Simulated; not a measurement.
## SrN$_{2}$, one cell by several methods

```
Sr N
1.0
    -1.92501    1.92501    3.14130
     1.92501   -1.92501    3.14130
     1.92501    1.92501   -3.14130
Sr N
1 2
Cartesian
  0.0000 0.0000 0.0000
  0.0000 0.0000 2.5281
  0.0000 0.0000 3.7545
```

Atoms are numbered in the order listed.

The geometry is COD entry 1534678, unchecked; take it as a test cell. The listed cell was then made from it by scaling, straining or moving an atom.

All numbers are computed: DFT, PBEsol, PAW with the program's default frozen-core files, scalar-relativistic; DFT, PBEsol, all-electron PAW with datasets made for the crystal, scalar-relativistic; DFT, PBEsol, all-electron LAPW, scalar-relativistic.

For PAW: a Γ-centred 11×11×11 k mesh, Fermi–Dirac smearing of 0.01 eV, cutoff 420 eV, no spin polarisation; the PAW files were made with PBE, and the program remakes their frozen cores for this functional. The crystal-made all-electron datasets (AE datasets) take a cutoff of 880 eV at this cell. LAPW targets a basis error of 0.5 meV/atom. The runs share mesh, smearing and spin set-up. Plane-wave (PAW) pressures include the program's estimate of the Pulay term.

Stress and pressure are positive in compression.

The change that made this cell: equal xx and yy strain of +1 %.

```csv
quantity,PAW,AE datasets,LAPW
pressure (GPa),-2.02,-1.96,-1.97
stress xx (GPa),-3.29,-3.27,-3.27
stress zz (GPa),0.53,0.64,0.64
"force on N2, z (eV/Å)",-1.261,-1.290,-1.291
```

PAW's pressure differs from the LAPW value by -0.05 GPa.

Cost: 3 timed runs behind this (inputs of 3 atoms) took 5.1 s to 3.2 min of wall time each, on one thread of Arm Neoverse V2. Launch command: `dft run input.yaml --threads 1 --pin off --max-ram 4096MiB --backend cpu --events-out ev --progress --plain --runs-dir out`. The hosts were shared, so the times are rough. The program was a development build.
